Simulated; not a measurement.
Relaxation: CaCrF6

Launch command:

```bash
dft run input.yaml --threads 2 --pin off --max-ram 4096MiB --backend cpu --events-out ev --progress --plain --runs-dir out
```

input.yaml:

```yaml
crystal:
  lattice:
    - [2.6707655, 1.54196666, 4.72256008]
    - [-2.6707655, 1.54196666, 4.72256008]
    - [0.0, -3.08393332, 4.72256008]
  atoms:
    - { symbol: Cr, position: [0.0, 0.0, 0.0] }
    - { symbol: Ca, position: [0.5, 0.5, 0.5] }
    - { symbol: F, position: [0.22, 0.63, 0.925] }
    - { symbol: F, position: [0.925, 0.22, 0.63] }
    - { symbol: F, position: [0.63, 0.925, 0.22] }
    - { symbol: F, position: [0.78, 0.37, 0.075] }
    - { symbol: F, position: [0.075, 0.78, 0.37] }
    - { symbol: F, position: [0.37, 0.075, 0.78] }
kpoints:
  mp_grid: { grid: [4, 4, 4], shift: [0, 0, 0] }
magnetization:
  spin_polarized: true
scf:
  occupations: { method: fermi_dirac, width: 0.1248 }
  lower_state_search: "off"
hamiltonian:
  pseudopotentials: { kind: paw }
  xc: r2scan
basis:
  ecutwfc: 500
  fft_grid_basis: typed
relax:
  max_steps: 80
  cell: { p_target: 5.0 }
  f_tol: 0.03
output:
  forces: true
  stress: true
  eigenvalues: true
  bader: true
  populations: true
  elf: true
  write_potential: true
  volumetric_format: npy
  dos:
    e_range: [-12, 8]
    de: 0.05
    projected: { site_lists: { Ca: [Ca], Cr: [Cr], F: [F] } }
  write_density: true
checkpoint:
  read: saved_state
```

Origin of the cell: a database entry, scaled a little.

The saved state is a converged single point of the same cell, with its larger moments on Cr1 up.

Output (shortened):

```
Warning: crystal.lattice misses the space group found at crystal.symmetry.tolerance 1.0e-5 in a digit that the deck types, which is why this is a warning: making the lattice exact moves one o […]
band count auto-derived: 43 (N_el = 66.0; filled up to band 33; 41 by the electrons, moments and atoms)
Pseudopotentials: kind: paw
Pseudopotential: Cr, paw, valence charge 14, recommended cutoff 500 eV (meta_gga), Cr.paw
Pseudopotential: Ca, paw, valence charge 10, recommended cutoff 500 eV (meta_gga), Ca.paw
Pseudopotential: F, paw, valence charge 7, recommended cutoff 500 eV (meta_gga), F.paw
Functional definition: r2SCAN
  exchange = r2scan_x(k0 = k0, k1 = k1, a1 = a1)
  correlation = r2scan_c
Crystal: 8 atoms, lattice volume = 116.692 Å³
Basis set: ecut = 500 eV, 2963 PW (Γ), exchange–correlation on 180×180×180 points (64 copies of the dense FFT grid, shifted against one another)
[… 14 lines left out …]
Initial density: read from a saved state, or passed on in memory by an earlier SCF of this step, an earlier step, the calling program or the single point that the run made first
Functional: x = r2scan, c = r2scan; τ floored in thin density (d = 2e-4 eV/Å³)
SCF iter   1: F=-10071.702032 eV  HF=-10071.362450 eV  Δρ=9.16e-3  dr2=1.30e-2  dr2_τ=7.92e-3  dr2_m=1.38e-2  M=2.000 μB ∫|m|=2.255 μB
SCF iter   2: F=-10071.714089 eV  HF=-10071.584461 eV  Δρ=6.56e-3  dr2=6.97e-3  dr2_τ=8.28e-2  dr2_m=7.09e-3  M=2.000 μB ∫|m|=2.247 μB
SCF iter   3: F=-10071.707444 eV  HF=-10071.721154 eV  Δρ=2.29e-3  dr2=1.65e-2  dr2_τ=3.71e-4  dr2_m=3.27e-4  M=2.000 μB ∫|m|=2.235 μB
SCF iter   4: F=-10071.720474 eV  HF=-10071.720697 eV  Δρ=6.49e-4  dr2=7.08e-4  dr2_τ=2.99e-5  dr2_m=4.17e-5  M=2.000 μB ∫|m|=2.242 μB
SCF iter   5: F=-10071.720617 eV  HF=-10071.720782 eV  Δρ=4.14e-4  dr2=3.55e-4  dr2_τ=8.77e-6  dr2_m=2.42e-5  M=2.000 μB ∫|m|=2.242 μB
SCF iter   6: F=-10071.720804 eV  HF=-10071.720811 eV  Δρ=1.45e-4  dr2=3.63e-5  dr2_τ=8.11e-7  dr2_m=6.67e-6  M=2.000 μB ∫|m|=2.243 μB
SCF iter   7: F=-10071.720914 eV  HF=-10071.720914 eV  Δρ=6.48e-5  dr2=4.82e-6  dr2_τ=1.47e-7  dr2_m=1.54e-6  M=2.000 μB ∫|m|=2.244 μB
SCF iter   8: F=-10071.720915 eV  HF=-10071.720916 eV  Δρ=3.24e-5  dr2=1.57e-6  dr2_τ=3.94e-8  dr2_m=4.05e-7  M=2.000 μB ∫|m|=2.244 μB
SCF iter   9: F=-10071.720916 eV  HF=-10071.720916 eV  Δρ=1.25e-5  dr2=2.49e-7  dr2_τ=5.50e-9  dr2_m=5.27e-8  M=2.000 μB ∫|m|=2.245 μB
SCF iter  10: F=-10071.720916 eV  HF=-10071.720916 eV  Δρ=9.64e-7  dr2=1.91e-9  dr2_τ=2.94e-11  dr2_m=1.86e-10  M=2.000 μB ∫|m|=2.245 μB
relax step   1: F+E_penalty+E_count = -10071.720916 eV  Δ(F+E_penalty+E_count) = +0.000e0 eV  max|allowed force component| = 1.255e0 eV/Å  Δτ_max = 0.0000 Å  P = -8.510 GPa  Ω = 116.692 Å³  ( […]
relax step   2: F+E_penalty+E_count = -10072.008808 eV  Δ(F+E_penalty+E_count) = -2.879e-1 eV  max|allowed force component| = 6.136e-1 eV/Å  Δτ_max = 0.0742 Å  P = -0.101 GPa  Ω = 102.850 Å³ […]
relax step   3: F+E_penalty+E_count = -10071.897848 eV  Δ(F+E_penalty+E_count) = +1.110e-1 eV  max|allowed force component| = 1.673e-1 eV/Å  Δτ_max = 0.0888 Å  P = +7.672 GPa  Ω = 94.997 Å³ […]
relax step   4: F+E_penalty+E_count = -10071.976366 eV  Δ(F+E_penalty+E_count) = -7.852e-2 eV  max|allowed force component| = 2.099e-2 eV/Å  Δτ_max = 0.0115 Å  P = +4.845 GPa  Ω = 97.116 Å³ […]
relax step   5: F+E_penalty+E_count = -10071.961232 eV  Δ(F+E_penalty+E_count) = +1.513e-2 eV  max|allowed force component| = 1.481e-2 eV/Å  Δτ_max = 0.0085 Å  P = +4.992 GPa  Ω = 96.564 Å³ […]
relax step   6: F+E_penalty+E_count = -10071.965189 eV  Δ(F+E_penalty+E_count) = -3.957e-3 eV  max|allowed force component| = 3.350e-3 eV/Å  Δτ_max = 0.0041 Å  P = +5.023 GPa  Ω = 96.687 Å³ […]
relax step   7: F+E_penalty+E_count = -10071.942066 eV  Δ(F+E_penalty+E_count) = +2.312e-2 eV  max|allowed force component| = 3.692e-3 eV/Å  Δτ_max = 0.0000 Å  P = +5.080 GPa  Ω = 96.687 Å³  stress off target by 1.31e-1 GPa […]
relax step   8: F+E_penalty+E_count = -10071.945610 eV  Δ(F+E_penalty+E_count) = -3.544e-3 eV  max|allowed force component| = 8.476e-4 eV/Å  Δτ_max = 0.0018 Å  P = +5.007 GPa  Ω = 96.803 Å³ […]
relax step   9: F+E_penalty+E_count = -10071.945752 eV  Δ(F+E_penalty+E_count) = -1.421e-4 eV  max|allowed force component| = 8.649e-4 eV/Å  Δτ_max = 0.0000 Å  P = +5.005 GPa  Ω = 96.803 Å³  stress off target by 9.52e-3 GPa […]
SCF 9 converged in 6 iterations: F = -10071.945752 eV  dr2 = 6.26e-11
basis re-selected at this cell: Δ(F+E_penalty+E_count) = -1.421e-4 eV, ΔP = -0.001 GPa vs the last step (what re-selecting the basis moved, of the pressure what is left beyond the Pulay corre […]
SCF converged after 6 iterations
Magnetization: 2.0000 μB (34.0000 up, 32.0000 down)
Absolute magnetization: 2.1609 μB (∫|ρ↑−ρ↓|, with the PAW one-centre terms)
Spin contamination: 0.0212 ħ² per cell (⟨S²⟩ above its minimum at these occupations)
Per-site moments (μB) at R_I (Å): [(1.615577, 0.748194), (0.002751, 0.921773), (0.008486, 0.748194), (0.008486, 0.748194), (0.008486, 0.748194), (0.008486, 0.748194), (0.008486, 0.748194), (0.008486, 0.748194)]
Free energy (F): -10071.945752 eV
Harris-Foulkes:  -10071.945752 eV  (|F-HF|=7.64e-11)
Internal energy: -10071.892479 eV  (E = F + TS)
E sigma→0 (E₀):  -10071.919116 eV
Entropy (-TS):   -0.053273 eV (-6.659 meV/atom)
Fermi energy:    4.246516 eV
--- Per-component energies (eV) ---
  E_band       = -769.312959
  E_kinetic    = 1866.099897
  E_local      = -6404.469343  (includes V_loc(G=0)·N_el)
  E_nonlocal   = 575.488677
  E_hartree    = 2462.135790
  E_xc         = -749.773471
  E_vxc        = -1090.365710  (∫ρ·V_xc dr)
  E_paw        = -3280.196142  (= ΣΔE_a)
  E_vpaw       = -715.428898  (= ΣTr[D̂ρ^β])
  E_aug_tail   = 0.006266  (compensation charges beyond the density's cutoff)
  E_vtau       = 75.084380  (kinetic-family band-sum trace: ∫τ·v_τ [+ j·A + Jᵃ·Aᵃ] dr)
  E_ewald      = -4540.502811
  E_core_change = -0.681342  (= ΣΔE_core)
  E_smearing   = -0.053273  (= −TS)
  Σ components = -10071.945752   (vs F -10071.945752, Δ=0.00e0)
--- Forces (eV/Å), atoms counted from 1 ---
  atom   1  Cr     0.000000     0.000000     0.000000
  atom   2  Ca    -0.000000     0.000000     0.000000
  atom   3  F      0.000353     0.000196    -0.000865
  atom   4  F     -0.000346     0.000208    -0.000865
  atom   5  F     -0.000007    -0.000403    -0.000865
  atom   6  F     -0.000353    -0.000196     0.000865
  atom   7  F      0.000346    -0.000208     0.000865
  atom   8  F      0.000007     0.000403     0.000865
  max |Σ_I F_I| component: 1.30e-18 eV/Å
--- Stress (GPa, compression-positive) ---
        5.003421      -0.000021      -0.000000
        0.000021       5.003421       0.000000
       -0.000000       0.000000       5.009518
  P = ⅓ Tr σ = 5.0055 GPa (50.055 kbar)
--- Relaxed structure (7 steps of the walk, 7 accepted, 2 SCFs on fresh bases) ---
  F+E_penalty+E_count = -10071.945752 eV   max|allowed force component| = 8.649e-4 eV/Å   (the final SCF, on the basis selected at the relaxed cell)
  cell:  # Å, volume = 96.8029 Å³
    - [2.443487, 1.410748, 4.680344]
    - [-2.443487, 1.410748, 4.680344]
    - [8.153e-19, -2.821495, 4.680344]
  atoms:
    - { symbol: Cr, position: [9.805e-19, -9.477e-19, 0.0] }
    - { symbol: Ca, position: [0.5, 0.5, 0.5] }
    - { symbol: F, position: [0.208428, 0.608325, 0.957043] }
    - { symbol: F, position: [0.957043, 0.208428, 0.608325] }
    - { symbol: F, position: [0.608325, 0.957043, 0.208428] }
    - { symbol: F, position: [0.791572, 0.391675, 0.042957] }
    - { symbol: F, position: [0.042957, 0.791572, 0.391675] }
    - { symbol: F, position: [0.391675, 0.042957, 0.791572] }
--- Löwdin populations: 8 sites ---
  site symbol       q [e]    m [muB]
     0     Cr     12.2637     1.8029
     1     Ca      8.2281     0.0066
     2      F      7.5258     0.0171
     3      F      7.5258     0.0171
     4      F      7.5258     0.0171
     5      F      7.5258     0.0171
     6      F      7.5258     0.0171
     7      F      7.5258     0.0171
  spilling = 0.005354 (of n_electrons = 66.000000)
--- Bader charges: 8 sites ---
  site symbol  charge [e]  shift [e]    m [muB]
     0     Cr      2.3243     0.0067     1.8814
     1     Ca      1.7122     0.0007     0.0049
     2      F     -0.6727     0.0010     0.0189
     3      F     -0.6728     0.0010     0.0189
     4      F     -0.6727     0.0010     0.0189
     5      F     -0.6727     0.0010     0.0189
     6      F     -0.6728     0.0010     0.0189
     7      F     -0.6727     0.0010     0.0189
  estimated error of the sums over rays = 2.9e-4 e
```

The starting structure.

Space group R-3 (No. 148); the run's cell has a = 5.640 Å, b = 5.640 Å, c = 5.640 Å, α = 56.53°, β = 56.53°, γ = 56.53°. Shortest distances: Cr–F 1.90 Å, Ca–F 2.29 Å, F–F 2.65 Å.

After:

Space group R-3 (No. 148); the run's cell has a = 5.465 Å, b = 5.465 Å, c = 5.465 Å, α = 53.12°, β = 53.12°, γ = 53.12°. Shortest distances: Cr–F 1.81 Å, Ca–F 2.23 Å, F–F 2.55 Å.

```
Enthalpy lowered by                                     : 105.7 meV/atom
Volume change                                           : -17.04 %
Final pressure                                          : 5.01 GPa
Relaxation steps listed                                 : 9
Site moments at the end (small spheres, which read low) : Cr1 +1.6 μB
Total moment                                            : 2.00 μB
```

Caveats: the k mesh is coarse if the cell is a metal; the relaxation held the start's symmetry, so the end may be a saddle point.

Time: 2.2 min on 2 threads of Arm Neoverse V2 (shared host), peak memory 0.92 GiB, from a saved density.
